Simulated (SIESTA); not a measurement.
Crystal: TePt.

```xyz
4
Lattice="1.9816 1.1441 6.6610 -1.9816 1.1441 6.6610 0.0000 -2.2881 6.6610" Properties=species:S:1:pos:R:3 pbc="T T T"
Pt    0.0000    0.0000    2.5911
Pt    0.0000    0.0000   17.3920
Te    0.0000    0.0000    8.0332
Te    0.0000    0.0000   11.9499
```

| Quantity | Value |
| --- | --- |
| Program | SIESTA 5.4.2 |
| Task | single point |
| Functional | PBE |
| Potentials or basis | PseudoDojo 0.4 standard (PBE files) |
| Basis | DZP (energy shift 0.003 Ry; two zetas on semicore shells) |
| Grid cutoff | 800 Ry |
| Energy shift | 0.003 Ry |
| k mesh | 8 × 8 × 8 |
| Occupations | fermi-dirac, width 0.05 eV |
| Spin | no spin polarisation |

On this cell: pressure 8.2 GPa; largest force 0.911 eV/Å; band gap on the k mesh none (metal or under the smearing width).

The same run follows on a disturbed copy (atoms moved at random, drawn with an rms of 0.05 Å):

```xyz
4
Lattice="1.9816 1.1441 6.6610 -1.9816 1.1441 6.6610 0.0000 -2.2881 6.6610" Properties=species:S:1:pos:R:3 pbc="T T T"
Pt   -0.0211    0.0222    2.5663
Pt   -0.0538    0.0106   17.4149
Te    0.0135   -0.0003    8.0384
Te   -0.0035   -0.0112   11.9243
```

Task: What does the disturbed cell give?

Result: The energy (extrapolated to zero smearing) moves by +26.4 meV/atom; pressure 9.2 GPa; largest force 1.512 eV/Å; band gap on the k mesh none (metal or under the smearing width).

Forces in eV/Å, atoms in the order of the input:
```
Pt   0.156 -0.294  1.114
Pt   0.752 -0.196 -1.297
Te  -0.344  0.217 -1.146
Te  -0.564  0.273  1.329
```

Stress tensor (GPa, compression positive):
```
10.42 -0.14 -0.01
-0.14 10.08  0.27
-0.01  0.27  7.13
```

Caveats: short orbitals over semicore shells can move pressures by several GPa; the basis of atomic orbitals isn't converged, which shifts pressures, moduli and gaps.

Of two timed runs behind this (PBE single point; inputs of 4 atoms), the shorter took 4.7 min of wall time and the longer 5.7 min, on one thread of Arm Neoverse V1. Launch command: `siesta TePt.fdf > TePt.out 2>&1`. The hosts were shared with other jobs.
